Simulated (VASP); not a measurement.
The system is Cs2PdI2Br4.

```
CELL_PARAMETERS angstrom
-4.24480 4.24480 4.54265
4.24480 -4.24480 4.54265
4.24480 4.24480 -4.54265
ATOMIC_POSITIONS crystal
Cs 0.25000 0.75000 0.50000
Cs 0.75000 0.25000 0.50000
I 0.65185 0.65185 0.00000
I 0.34815 0.34815 0.00000
Pd 0.00000 0.00000 0.00000
Br 0.79644 0.20356 0.00000
Br 0.79644 0.79644 0.59288
Br 0.20356 0.79644 0.00000
Br 0.20356 0.20356 0.40712
```

- Program: VASP 6.6.1
- Task: single point
- Functional: PBE
- Potentials or basis: VASP PAW PBE potentials, release 64 (Cs_sv, I, Pd, Br)
- Cutoff: 520 eV
- k mesh: 5 × 5 × 5
- Occupations: fermi-dirac, width 0.05 eV
- Spin: no spin polarisation

On this cell: pressure 1.4 GPa; largest force 0.630 eV/Å; band gap on the k mesh 0.94 eV, indirect (least direct gap 1.08 eV).

The same run follows on a disturbed copy (atoms moved at random, drawn with an rms of 0.05 Å):

```
Cs I Pd Br
1.0
    -4.24480    4.24480    4.54265
     4.24480   -4.24480    4.54265
     4.24480    4.24480   -4.54265
Cs I Pd Br
2 2 1 4
Direct
  0.25761 0.76148 0.50860
  0.74657 0.25264 0.50132
  0.65120 0.65095 0.99645
  0.35337 0.35205 0.99497
  0.00363 0.00394 0.00213
  0.80235 0.20440 0.00317
  0.79873 0.79240 0.59796
  0.20516 0.79405 0.99880
  0.20357 0.20348 0.40545
```

Problem. What does the disturbed cell give?

Solution. The energy moves by +8.4 meV/atom; pressure 1.8 GPa; largest force 1.062 eV/Å; band gap on the k mesh 1.09 eV, indirect (least direct gap 1.22 eV).

Forces on the atoms (eV/Å):
```
Cs  -0.039 -0.009 -0.045
Cs  -0.041  0.027  0.011
I    0.007  0.036  1.026
I    0.019  0.033 -1.062
Pd  -0.391  0.303 -0.079
Br   0.345 -0.355  0.032
Br  -0.226 -0.370  0.063
Br   0.029  0.069  0.023
Br   0.297  0.265  0.032
```

Stress tensor (GPa, compression positive):
```
 1.58  0.14 -0.01
 0.14  1.76  0.01
-0.01  0.01  1.97
```

Caveats: spin-orbit coupling is left out, which moves the levels of the heavy elements; an odd mesh through Γ misses points on the zone boundary, where band edges often lie.

Timing: of two timed runs behind this (PBE single point; inputs of 9 atoms), the shorter took 4.1 min of wall time and the longer 14 min, on one MPI rank of Intel Xeon Platinum 8488C (Sapphire Rapids). Launch command: `mpirun -np 1 vasp_std > vasp.out`. The hosts were shared with other jobs.
